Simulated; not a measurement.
**Zr2Ga: properties at the relaxed cell**

The task here is to estimate one member of a computed series from the others.

Program: an electronic-structure code. Level of theory: DFT PBEsol, scalar-relativistic, plane waves, PAW. These are calculated values, not measurements.

1 further run of the same task is left out (set aside as unsound or not needed). Runs told in other sessions of the task aren't counted.

## Starting point

The structure is tetragonal, space group I4/mcm (No. 140). The conventional cell has a = 6.625 Å, b = 6.625 Å, c = 5.388 Å, α = 90.00°, β = 90.00°, γ = 90.00°. Around Zr (site symmetry m2m) lie 4 Ga at 2.85 Å and 7 Zr at 2.87 to 3.37 Å. Ga (site symmetry 422) has 2 Ga at 2.69 Å and 8 Zr at 2.85 Å in its first shell of neighbours.

Structure file:

```cif
data_structure
_symmetry_space_group_name_H-M 'I4/mcm'
_symmetry_Int_Tables_number 140
_cell_length_a 6.6252
_cell_length_b 6.6252
_cell_length_c 5.3879
_cell_angle_alpha 90.000
_cell_angle_beta 90.000
_cell_angle_gamma 90.000
_cell_volume 236.49
loop_
_atom_site_label
_atom_site_type_symbol
_atom_site_symmetry_multiplicity
_atom_site_Wyckoff_symbol
_atom_site_fract_x
_atom_site_fract_y
_atom_site_fract_z
_atom_site_occupancy
Zr1 Zr 8 h 0.15326 0.65326 0.00000 1
Ga1 Ga 4 a 0.00000 0.00000 0.25000 1
```

This cell was relaxed beforehand with the same method: volume 19.71 Å³/atom, gap on the mesh none (metal).

Set-up of the first run:

File input.yaml:

```yaml
crystal:
  lattice:
    - [-3.2791418233, 3.2791418233, 2.6667282374]
    - [3.2791418233, -3.2791418233, 2.6667282374]
    - [3.2791418233, 3.2791418233, -2.6667282374]
  atoms:
    - { symbol: Zr, position: [0.1532625629, 0.6532625629, 0.8065251259] }
    - { symbol: Zr, position: [0.6532625629, 0.8467374371, 0.5] }
    - { symbol: Zr, position: [0.8467374371, 0.3467374371, 0.1934748741] }
    - { symbol: Zr, position: [0.3467374371, 0.1532625629, 0.5] }
    - { symbol: Ga, position: [0.75, 0.75, 0.0] }
    - { symbol: Ga, position: [0.25, 0.25, 0.0] }
basis:
  ecutwfc: 420
kpoints:
  mp_grid: { grid: [8, 8, 8] }
hamiltonian:
  xc: pbesol
scf:
  occupations: { method: gaussian, width: 0.1 }
output:
  forces: true
  stress: true
  eigenvalues: true
relax:
  adjacent_minimum: "off"
  f_tol: 0.01
  max_steps: 30
  cell: { stress_tol: 0.1, fix: [volume] }
```

The run is started by

```bash
$ dft run input.yaml --threads 1 --pin off --max-ram 2560MiB --backend cpu --events-out ev --progress --plain --runs-dir out
```

Steps of the session up to this table: Point at V/V0 = 0.97; Volume × 1.03; The cell scaled to 0.94 of its volume; The cell scaled to 1.06 of its volume; Volume × 0.91; Point at V/V0 = 1.10; Point at V/V0 = 0.88.

One of the session's tables, all rows but one given; the rest of the session is left out.

It belongs to the step «Energy against volume». 

```
volume (Å³/atom)  energy above the lowest point (meV/atom)  pressure (GPa)
          17.343                                     124.3           18.58
          17.934                                         ?               ?
          18.525                                      28.0            8.00
          19.116                                       6.6            3.71
          19.708                                       0.0           -0.01
          20.299                                       6.3           -3.23
          20.890                                      23.7           -6.02
          21.678                                      61.5           -9.16
```

Estimate the missing values for volume (Å³/atom) = 17.934.

Worked estimate for «energy above the lowest point (meV/atom)». A straight line through the neighbours (17.343, 124.3) and (18.525, 28.0) gives 124.3 + (28.0 − 124.3) × (17.934 − 17.343) / (18.525 − 17.343) = 76.1; a parabola fitted to 3 rows on both sides gives 67.2.

The run gave: energy above the lowest point (meV/atom): 66.4; pressure (GPa): 12.93. In «energy above the lowest point (meV/atom)» the line misses by +9.7 and the parabola by +0.8.

Wall-clock times with 6 atoms in the input, where recorded: PBEsol fixed-volume relaxation (7 runs), 75 to 91 s each; PBEsol cell relaxation, 1.7 min. They ran on one thread of Arm Neoverse V1. The times give a sense of scale, and aren't a controlled comparison. The hosts were shared with other jobs. The program was a development build.
